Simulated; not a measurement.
The cell is the one relaxed in the Materials Project (mp-1216), not relaxed further here; entries there can be hypothetical.

An input for YbO: DFT, LDA, all-electron PAW with datasets made for the crystal, scalar-relativistic.

```yaml
crystal:
  lattice:
    - [0.0, 2.37453, 2.37453]
    - [2.37453, 0.0, 2.37453]
    - [2.37453, 2.37453, 0.0]
  atoms:
    - { symbol: Yb, position: [0.0, 0.0, 0.0] }
    - { symbol: O, position: [0.5, 0.5, 0.5] }
kpoints:
  mp_grid: { grid: [10, 10, 10] }
  band_path:
    path:
      - [0.0, 0.0, 0.0]
      - [0.5, 0.0, 0.5]
      - [0.625, 0.25, 0.625]
      - [0.375, 0.375, 0.75]
      - [0.0, 0.0, 0.0]
      - [0.5, 0.5, 0.5]
      - [0.5, 0.25, 0.75]
      - [0.5, 0.0, 0.5]
    npoints: 8
scf:
  occupations: { method: fermi_dirac, width: 0.01 }
hamiltonian:
  xc: lda
  pseudopotentials: { kind: all_electron, datasets: crystal }
output:
  forces: true
  stress: true
  eigenvalues: true
  efg: { contact_densities: true }
```

Set-up and iterations as logged by the program (the results part is left out, to be predicted):

```
hamiltonian.pseudopotentials.datasets: crystal makes datasets for this crystal and solves the spheres of its atoms anew in each pass: cutoff 340.0 eV, the density's 1360.0 eV; for an error of 0.50 meV an atom under PBE, 1.0 meV for the cell; an energy difference from a run of another recipe may be off by several times the error for the cell, under r2SCAN by more, where some 0.1 meV an atom stays at smaller errors; O in spheres of 1.032 Å, 6 of its electrons in bands; Yb in spheres of 1.339 Å, 24 of its electrons in bands
Engine: dft
Pseudopotentials: kind: all_electron
Pseudopotential: Yb, paw, valence charge 24, recommended cutoff 340 eV (normal), Koelling and Harmon's equation, gaussian nucleus
Pseudopotential: O, paw, valence charge 6, recommended cutoff 340 eV (normal), Koelling and Harmon's equation, gaussian nucleus
Functional definition: SPW92
  exchange = slater_x
  correlation = pw_c
Crystal: 2 atoms, lattice volume = 26.777 Å³
Basis set: ecut = 340 eV, 339 PW (Γ)
Bands: 19, of which v1, the nominal top of the filled ones, is band 15 counted from 1 (14 counted from 0)
Symmetry: 48 space group operations
Space group: Fm-3m (ITA 225), of the structure as read, at distance tolerance 3.0e-5 Å
k-points: 47 of 1000
Non-local potential: Yb, projectors of the file, l = 0: 2, l = 1: 2, l = 2: 1, l = 3: 2
Non-local potential: O, projectors of the file, l = 0: 1, l = 1: 2
PAW form: soft (Blöchl's): semilocal exchange-correlation on the pseudo side does not see the compensation charge
PAW one-centre angular grid: Yb, 590 points (default); XC on its mesh's 1819 points in the sphere
PAW one-centre angular grid: O, 110 points (default); XC on its mesh's 1955 points in the sphere
Initial density: superposition of atomic densities (neutral atoms: chi_scale 0, normalization atom)
Initial wavefunctions: pseudopotential atomic-orbital guess
Functional: x = slater, c = lda
iter 1 solved again at ethr=1.00e-1 eV; its pass at ethr=1.00e-1 eV (dr2=3.55e1 eV) is discarded
SCF iter   1: F=—  HF=-384353.162502 eV  |F-HF|=—  |Δ(HF+E_count)|=         —  Δρ=3.56e-1  dr2=3.76e1  ethr=1.00e-1  ⟨swp⟩=2.0  Hψ=4450  notcnv=0
SCF iter   2: F=—  HF=-384369.094931 eV  |F-HF|=—  |Δ(HF+E_count)|=    1.59e1  Δρ=2.15e-1  dr2=9.56e0  ethr=1.00e-1  ⟨swp⟩=3.1  Hψ=2551  notcnv=0  defer=1  recentre
SCF iter   3: F=—  HF=-384351.718745 eV  |F-HF|=—  |Δ(HF+E_count)|=    1.74e1  Δρ=1.25e-1  dr2=3.71e0  ethr=3.19e-2  ⟨swp⟩=3.1  Hψ=2232  notcnv=0  defer=3
SCF iter   4: F=—  HF=-384349.254533 eV  |F-HF|=—  |Δ(HF+E_count)|=    2.46e0  Δρ=7.03e-2  dr2=1.15e0  ethr=1.24e-2  ⟨swp⟩=3.0  Hψ=1989  notcnv=0
iter 5 solved again at ethr=2.87e-4 eV; its pass at ethr=3.85e-3 eV (dr2=8.61e-2 eV) is discarded
SCF iter   5: F=—  HF=-384348.940487 eV  |F-HF|=—  |Δ(HF+E_count)|=   3.14e-1  Δρ=1.80e-2  dr2=8.51e-2  ethr=2.87e-4  ⟨swp⟩=3.2  Hψ=3925  notcnv=0  defer=6
SCF iter   6: F=—  HF=-384348.939703 eV  |F-HF|=—  |Δ(HF+E_count)|=   7.84e-4  Δρ=1.67e-2  dr2=7.20e-2  ethr=2.84e-4  ⟨swp⟩=3.1  Hψ=2300  notcnv=0  defer=3
SCF iter   7: F=—  HF=-384348.927031 eV  |F-HF|=—  |Δ(HF+E_count)|=   1.27e-2  Δρ=7.99e-3  dr2=1.70e-2  ethr=2.40e-4  ⟨swp⟩=2.0  Hψ=1788  notcnv=0  defer=1
SCF iter   8: F=—  HF=-384348.923351 eV  |F-HF|=—  |Δ(HF+E_count)|=   3.68e-3  Δρ=2.00e-3  dr2=1.09e-3  ethr=5.67e-5  ⟨swp⟩=2.1  Hψ=1791  notcnv=0  defer=2
SCF iter   9: F=—  HF=-384348.924329 eV  |F-HF|=—  |Δ(HF+E_count)|=   9.78e-4  Δρ=2.61e-4  dr2=1.10e-5  ethr=3.64e-6  ⟨swp⟩=3.1  Hψ=1753  notcnv=0  defer=4
SCF iter  10: F=—  HF=-384348.924333 eV  |F-HF|=—  |Δ(HF+E_count)|=   3.39e-6  Δρ=2.05e-4  dr2=1.12e-5  ethr=3.65e-8  ⟨swp⟩=3.5  Hψ=2205  notcnv=0  defer=1
SCF iter  11: F=—  HF=-384348.924334 eV  |F-HF|=—  |Δ(HF+E_count)|=   8.28e-7  Δρ=2.43e-4  dr2=1.63e-5  ethr=3.65e-8  ⟨swp⟩=2.1  Hψ=1611  notcnv=0  defer=1
SCF iter  12: F=—  HF=-384348.924330 eV  |F-HF|=—  |Δ(HF+E_count)|=   3.40e-6  Δρ=7.04e-5  dr2=1.29e-6  ethr=3.65e-8  ⟨swp⟩=2.1  Hψ=1607  notcnv=0
SCF iter  13: F=—  HF=-384348.924330 eV  |F-HF|=—  |Δ(HF+E_count)|=   2.38e-7  Δρ=1.32e-5  dr2=4.63e-8  ethr=4.30e-9  ⟨swp⟩=2.2  Hψ=1613  notcnv=0
SCF iter  14: F=-384348.924330 eV  HF=-384348.924330 eV  |F-HF|=3.61e-9  |Δ(HF+E_count)|=   1.44e-8  Δρ=3.62e-6  dr2=3.27e-9  ethr=1.54e-10  ⟨swp⟩=3.1  Hψ=1945  notcnv=0
```

Semilocal functionals without a Hubbard term describe localised f shells poorly; where the shell is localised, the real material differs.

What pressure will this run report?

-7.23 GPa (positive in compression).

Is there a band gap?

None at this level of theory (metallic, semimetallic, or a small gap that the functional closes).

The run behind this (2 atoms in its input) took 9.7 s on one thread (processor not recorded). The program was a development build.
